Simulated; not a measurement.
# SiTe2 (P-3m1): notebook

The runs below take SiTe2 through band structure, with PBEsol.

Program: an electronic-structure code. These are calculated values, not measurements. Logs are shortened: lines on timing, memory, paths and dates and some standing lists are left out, and cuts for length are marked.

### Step 1. The crystal as given

It takes space group P-3m1 (No. 164, trigonal). The conventional cell has a = 3.800 Å, b = 3.800 Å, c = 7.079 Å, α = 90.00°, β = 90.00°, γ = 120.00°. Te (site symmetry 3m) is surrounded by 3 Si at 2.72 Å. Si (site symmetry -3m) is surrounded by 6 Te at 2.72 Å.

The cell comes from a database or a generator and needn't be the stable form of this composition.

### Step 2. Band structure, PBEsol

File input.yaml:

```yaml
crystal:
  lattice:
    - [3.8004703723, 0.0, 0.0]
    - [-1.9002351861, 3.2913038887, 0.0]
    - [0.0, 0.0, 7.0790864]
  atoms:
    - { symbol: Te, position: [0.6666666667, 0.3333333333, 0.2265916] }
    - { symbol: Te, position: [0.3333333333, 0.6666666667, 0.7734084] }
    - { symbol: Si, position: [0.0, 0.0, 0.0] }
hamiltonian:
  xc: pbesol
  pseudopotentials: { kind: paw }
kpoints:
  mp_grid: { grid: [8, 8, 4] }
  band_path:
    path:
      - [[0.0, 0.0, 0.0], [0.5, 0.0, 0.0], [0.3333333333, 0.3333333333, 0.0], [0.0, 0.0, 0.0], [0.0, 0.0, 0.5], [0.5, 0.0, 0.5], [0.3333333333, 0.3333333333, 0.5], [0.0, 0.0, 0.5]]
      - [[0.5, 0.0, 0.5], [0.5, 0.0, 0.0]]
      - [[0.3333333333, 0.3333333333, 0.0], [0.3333333333, 0.3333333333, 0.5]]
    npoints: 14
scf:
  occupations: { method: fermi_dirac, width: 0.05 }
  n_extra_bands: 7
output:
  forces: true
  stress: true
  eigenvalues: true
  fatbands: true
```

Potentials or basis: built-in PAW.

Launch:

```console
$ dft run input.yaml --threads 2 --pin off --max-ram 5632MiB --backend cpu --events-out ev --progress --plain --runs-dir out
```

Output:

```text
Warning: RAYON_NUM_THREADS=2 ignored (pool sized by the plan → 2); use --threads N
scf.n_extra_bands = 7 over 18 filled bands (N_el = 36.0): the run solves 25 bands
Engine: dft, x86_64-unknown-linux-gnu
Pseudopotentials: kind: paw
Pseudopotential: Te, paw, valence charge 16, recommended cutoff 420 eV (normal), Te.paw
Pseudopotential: Si, paw, valence charge 4, recommended cutoff 420 eV (normal), Si.paw
Functional definition: PBEsol
  exchange = pbesol_x
  correlation = pbesol_c
Crystal: 3 atoms, lattice volume = 88.549 Å³
Basis set: ecut = 420 eV, 1739 PW (Γ), exchange–correlation on 54×54×96 points (8 copies of the dense FFT grid, shifted against one another)
Bands: 25, of which v1, the nominal top of the filled ones, is band 18 counted from 1 (17 counted from 0)
Symmetry: 12 space group operations
Space group: P-3m1 (ITA 164), of the structure as read, at distance tolerance 4.5e-5 Å
k-points: 35 of 256
Non-local potential: Te, projectors of the file, l = 0: 2, l = 1: 2, l = 2: 2, l = 3: 2
Non-local potential: Si, projectors of the file, l = 0: 2, l = 1: 2, l = 2: 2
PAW form: soft (Blöchl's): semilocal exchange-correlation on the pseudo side does not see the compensation charge
PAW frozen core: Te, regenerated for the run's functional, and the local potential with it (the file was generated under x = pbe(κ = 0.804, μ = 0.2195149727645171), c = pbe(β = 0.06672455060314922))
PAW frozen core: Si, regenerated for the run's functional, and the local potential with it (the file was generated under x = pbe(κ = 0.804, μ = 0.2195149727645171), c = pbe(β = 0.06672455060314922))
PAW one-centre angular grid: Te, 590 points (default); XC on 64 Gauss nodes
PAW one-centre angular grid: Si, 110 points (default); XC on 64 Gauss nodes
Initial density: superposition of atomic densities (neutral atoms: chi_scale 0, normalization atom), corrected by the library's trained network
Initial wavefunctions: pseudopotential atomic-orbital guess
Functional: x = pbesol(κ = 0.804, μ = 0.12345679012345678), c = pbesol(β = 0.046)
SCF iter   1: F=—  HF=-14424.465408 eV  |F-HF|=—  |Δ(HF+E_count)|=         —  Δρ=2.57e-3  dr2=7.64e-3  ethr=1.77e-3  ⟨swp⟩=7.0  Hψ=4614  notcnv=0  defer=11
preconditioner: auto → LDOS  [metal: Δε(μ)=0.024 eV  Ē_g=9.934 eV  σ=0.050 eV  W_gap=0.12  n_scr=22 (ndim 8)  ℏωp=15.8 eV  f_vac=0.057  D(μ)=1.42/eV (n_scr^D=2)  β→1.0]
SCF iter   2: F=—  HF=-14424.463381 eV  |F-HF|=—  |Δ(HF+E_count)|=   2.03e-3  Δρ=7.46e-4  dr2=1.09e-3  ethr=2.12e-5  ⟨swp⟩=2.0  Hψ=1612  notcnv=0  defer=64
SCF iter   3: F=—  HF=-14424.463339 eV  |F-HF|=—  |Δ(HF+E_count)|=   4.19e-5  Δρ=4.56e-4  dr2=4.75e-4  ethr=3.02e-6  ⟨swp⟩=2.0  Hψ=1446  notcnv=0  defer=64
SCF iter   4: F=—  HF=-14424.463234 eV  |F-HF|=—  |Δ(HF+E_count)|=   1.05e-4  Δρ=1.34e-4  dr2=3.38e-5  ethr=1.32e-6  ⟨swp⟩=3.0  Hψ=1444  notcnv=0  defer=64
SCF iter   5: F=—  HF=-14424.463219 eV  |F-HF|=—  |Δ(HF+E_count)|=   1.50e-5  Δρ=3.53e-5  dr2=3.53e-6  ethr=9.40e-8  ⟨swp⟩=3.0  Hψ=1444  notcnv=0  defer=64
SCF iter   6: F=—  HF=-14424.463218 eV  |F-HF|=—  |Δ(HF+E_count)|=   8.47e-7  Δρ=7.40e-6  dr2=1.18e-7  ethr=9.82e-9  ⟨swp⟩=2.0  Hψ=952  notcnv=0  defer=64
SCF iter   7: F=-14424.463218 eV  HF=-14424.463218 eV  |F-HF|=4.00e-11  |Δ(HF+E_count)|=   2.66e-8  Δρ=1.07e-6  dr2=1.12e-9  ethr=2.78e-10  ⟨swp⟩=10.1  Hψ=4208  notcnv=0
SCF 1 converged in 7 iterations: F = -14424.463218 eV  dr2 = 1.12e-9
NSCF: frozen V_eff on 129 k-points
SCF converged after 7 iterations
Free energy (F): -14424.463218 eV
Harris-Foulkes:  -14424.463218 eV  (|F-HF|=4.00e-11)
Internal energy: -14424.451898 eV  (E = F + TS)
E sigma→0 (E₀):  -14424.457558 eV
Entropy (-TS):   -0.011320 eV (-3.773 meV/atom)
Fermi energy:    7.646223 eV
--- Per-component energies (eV) ---
  E_band       = -539.696590
  E_kinetic    = 402.297150
  E_local      = -2898.866997  (includes V_loc(G=0)·N_el)
  E_nonlocal   = -591.041226
  E_hartree    = 1783.065670
  E_xc         = -301.534895
  E_vxc        = -255.333808  (∫ρ·V_xc dr)
  E_paw        = -9668.049596  (= ΣΔE_a)
  E_vpaw       = -762.882859  (= ΣTr[D̂ρ^β])
  E_aug_tail   = -0.000401  (compensation charges beyond the density's cutoff)
  E_ewald      = -3151.102793
  E_core_change = 0.781191  (= ΣΔE_core)
  E_smearing   = -0.011320  (= −TS)
  E_closure    = -0.000000  (closes the sum)
  Σ components = -14424.463218   (vs F -14424.463218, Δ=0.00e0)
--- Forces (eV/Å), atoms counted from 1 ---
  atom   1  Te     0.00000000     0.00000000     0.07931415
  atom   2  Te    -0.00000000    -0.00000000    -0.07931415
  atom   3  Si     0.00000000    -0.00000000     0.00000000
  max |Σ_I F_I| component: 1.73e-18 eV/Å
--- Stress (GPa, compression-positive) ---
       -2.256284      -0.000000      -0.000000
        0.000000      -2.256284      -0.000000
       -0.000000      -0.000000      -0.156427
  P = ⅓ Tr σ = -1.5563 GPa (-15.563 kbar)
--- Band table (eV; the first three rows and the last of 35) ---
  k-point 0: bands = ["-28.9308", "-28.9308", "-28.9304", "-28.9304", "-28.8834", "-28.8834", "-28.8807", "-28.8807", "-28.8688", "-28.8672", "-5.7888", "-3.8339", "1.2629", "6.6872", "7.0196", "7.0196", "7.5620", "7.5620", "8.5555", "10.7104", "10.9523", "10.9523", "12.4922", "14.3185", "14.3185"]
  k-point 1: bands = ["-28.9308", "-28.9308", "-28.9304", "-28.9304", "-28.8833", "-28.8833", "-28.8808", "-28.8808", "-28.8687", "-28.8673", "-5.7582", "-3.9228", "1.5672", "5.8287", "7.0103", "7.0103", "7.5879", "7.5879", "9.0506", "10.6158", "10.8869", "10.8869", "13.2952", "14.2516", "14.2516"]
  k-point 2: bands = ["-28.9308", "-28.9308", "-28.9304", "-28.9304", "-28.8832", "-28.8832", "-28.8809", "-28.8809", "-28.8685", "-28.8675", "-5.7255", "-4.0108", "1.9394", "5.1074", "7.0017", "7.0017", "7.6135", "7.6135", "9.3372", "10.5413", "10.8232", "10.8232", "14.1897", "14.1897", "14.6557"]
  k-point 34: bands = ["-28.9279", "-28.9273", "-28.9247", "-28.9244", "-28.8865", "-28.8846", "-28.8842", "-28.8820", "-28.8631", "-28.8630", "-3.1319", "-2.9582", "-0.3781", "2.7346", "3.1284", "3.8174", "6.4388", "6.6779", "8.6447", "10.9172", "11.0216", "12.1113", "13.2712", "15.1281", "15.7162"]
```

Wall time 13 s (2 threads of Intel Xeon at 2.50GHz (Skylake/Cascade Lake), shared host); peak memory 0.43 GiB.

Results:

* Free energy: -14424.4632 eV
* Pressure: -1.6 GPa
* Largest force: 0.079 eV/Å
* Band gap on the k mesh: none (metal or under the smearing width)

Forces on the atoms (eV/Å):
```
Te   0.000  0.000  0.079
Te   0.000  0.000 -0.079
Si   0.000  0.000  0.000
```

Levels at the corners of the path, in eV from the Fermi level:
```
point  band 16  band 17  band 18  band 19  band 20  band 21
    Γ    -0.63    -0.08    -0.08     0.91     3.06     3.31
    M    -2.83    -1.74    -0.46    -0.18     2.84     3.92
    K    -4.22    -1.73    -1.73     0.33     4.87     4.87
    Γ    -0.63    -0.08    -0.08     0.91     3.06     3.31
    A    -0.64    -0.03    -0.03     1.69     2.90     3.18
    L    -2.65    -1.22    -0.70    -0.62     2.68     3.54
    H    -4.35    -1.04    -1.04     1.03     3.43     3.43
    A    -0.64    -0.03    -0.03     1.69     2.90     3.18
    L    -2.65    -1.22    -0.70    -0.62     2.68     3.54
    M    -2.83    -1.74    -0.46    -0.18     2.84     3.92
    K    -4.22    -1.73    -1.73     0.33     4.87     4.87
    H    -4.35    -1.04    -1.04     1.03     3.43     3.43
```

Caveat: spin-orbit coupling is left out, which moves the levels of the heavy elements; this functional lacks dispersion, which binds the layers, so the pressure and a relaxed spacing across them are unreliable; the PAW data sets come from PBE, with cores solved anew for the run's functional, which leaves a small shift of forces and pressure.

### Step 3. Band structure, PBEsol

Edit input.yaml of step 2 so:

```diff
@@ -11,3 +11,3 @@
   xc: pbesol
-  pseudopotentials: { kind: paw }
+  pseudopotentials: { kind: paw, source: jth, xc_functional: pbe }
 kpoints:
@@ -27,2 +27,2 @@
   eigenvalues: true
-  fatbands: true
+  fatbands: false
```

Potentials or basis: JTH PAW.

Launch:

```console
$ dft run input.yaml --threads 2 --pin off --max-ram 5632MiB --backend cpu --events-out ev --progress --plain --runs-dir out
```

Wall time 10 s (2 threads of Intel Xeon at 2.50GHz (Skylake/Cascade Lake), shared host); peak memory 0.42 GiB.

Results (log left out):

```
Free energy            : -10331.9841 eV
Pressure               : -1.4 GPa
Largest force          : 0.113 eV/Å
Band gap on the k mesh : none (metal or under the smearing width)
```

Forces in eV/Å, atoms in the order of the input:
```
Te   0.000  0.000  0.113
Te   0.000  0.000 -0.113
Si   0.000  0.000  0.000
```

Stress tensor (GPa, compression positive):
```
-2.07  0.00  0.00
 0.00 -2.07  0.00
 0.00  0.00  0.01
```

Levels at the corners of the path, in eV from the Fermi level:
| point | band 6 | band 7 | band 8 | band 9 | band 10 | band 11 |
| --- | --- | --- | --- | --- | --- | --- |
| Γ | -0.62 | -0.08 | -0.08 | 0.92 | 3.08 | 3.34 |
| M | -2.84 | -1.75 | -0.45 | -0.19 | 2.83 | 3.95 |
| K | -4.24 | -1.73 | -1.73 | 0.34 | 4.92 | 4.92 |
| Γ | -0.62 | -0.08 | -0.08 | 0.92 | 3.08 | 3.34 |
| A | -0.64 | -0.03 | -0.03 | 1.72 | 2.93 | 3.21 |
| L | -2.64 | -1.22 | -0.70 | -0.61 | 2.67 | 3.59 |
| H | -4.38 | -1.04 | -1.04 | 1.05 | 3.43 | 3.43 |
| A | -0.64 | -0.03 | -0.03 | 1.72 | 2.93 | 3.21 |
| L | -2.64 | -1.22 | -0.70 | -0.61 | 2.67 | 3.59 |
| M | -2.84 | -1.75 | -0.45 | -0.19 | 2.83 | 3.95 |
| K | -4.24 | -1.73 | -1.73 | 0.34 | 4.92 | 4.92 |
| H | -4.38 | -1.04 | -1.04 | 1.05 | 3.43 | 3.43 |

Caveat: spin-orbit coupling is left out, which moves the levels of the heavy elements; this functional lacks dispersion, which binds the layers, so the pressure and a relaxed spacing across them are unreliable.

(Part 1 of 2 ends here.)
